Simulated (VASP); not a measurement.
Crystal: YSi.

```
CELL_PARAMETERS angstrom
2.14330 -5.28377 0.00000
2.14330 5.28377 0.00000
0.00000 0.00000 3.83365
ATOMIC_POSITIONS crystal
Y 0.14063 0.85937 0.75000
Y 0.85937 0.14063 0.25000
Si 0.42448 0.57552 0.75000
Si 0.57552 0.42448 0.25000
```

The cell is a database's computed one.

- Program: VASP 6.6.1
- Task: relaxation of cell and atoms
- Functional: PBEsol
- Potentials or basis: VASP PAW PBE potentials, release 64 (Y_sv, Si)
- Cutoff: 300 eV
- k mesh: 10 × 10 × 12
- Occupations: gaussian, width 0.1 eV
- Spin: no spin polarisation

At the start: pressure -2.9 GPa; volume 21.71 Å³/atom.

Question: How do energy, volume and symmetry change on relaxing?

Answer: Over 9 steps the energy falls by 6.5 meV/atom and the volume is 21.03 Å³/atom (-3.1 %); space group Cmcm (No. 63, to 0.05 Å).

Step by step:
```
step  energy change (eV)  largest force (eV/Å)  pressure (GPa)  volume (Å³)
   1              0.0000                0.0688           -2.87        86.83
   2             -0.0090                0.0706            2.61        82.03
   3             -0.0255                0.0698            0.03        84.12
   4             -0.0255                0.0697            0.09        84.06
   5             -0.0260                0.0310            0.07        84.07
   6             -0.0261                0.0127            0.07        84.07
   7             -0.0261                0.0088           -0.05        84.18
   8             -0.0261                0.0096           -0.03        84.16
   9             -0.0261                0.0038            0.00        84.14
```

Final structure:
```xyz
4
Lattice="2.1156 -5.2244 0.0000 2.1156 5.2244 0.0000 0.0000 0.0000 3.8061" Properties=species:S:1:pos:R:3 pbc="T T T"
Y     2.1156    3.7577    2.8546
Y     2.1156   -3.7577    0.9515
Si    2.1156    0.7967    2.8546
Si    2.1156   -0.7967    0.9515
```

Caveat: the cutoff is under 1.25 times the usual one of these potentials, so pressure, stress and relaxed cells hold a basis-set (Pulay) error; the PAW data sets were made with another functional, which shifts forces and pressure a little.

The PBEsol cell relaxation behind this (4 atoms in its input) took 6.4 min of wall time on one MPI rank of Intel Xeon Platinum 8559C (Emerald Rapids). Launch command: `mpirun -np 1 vasp_std > vasp.out`. The host was shared with other jobs, which can slow a run.
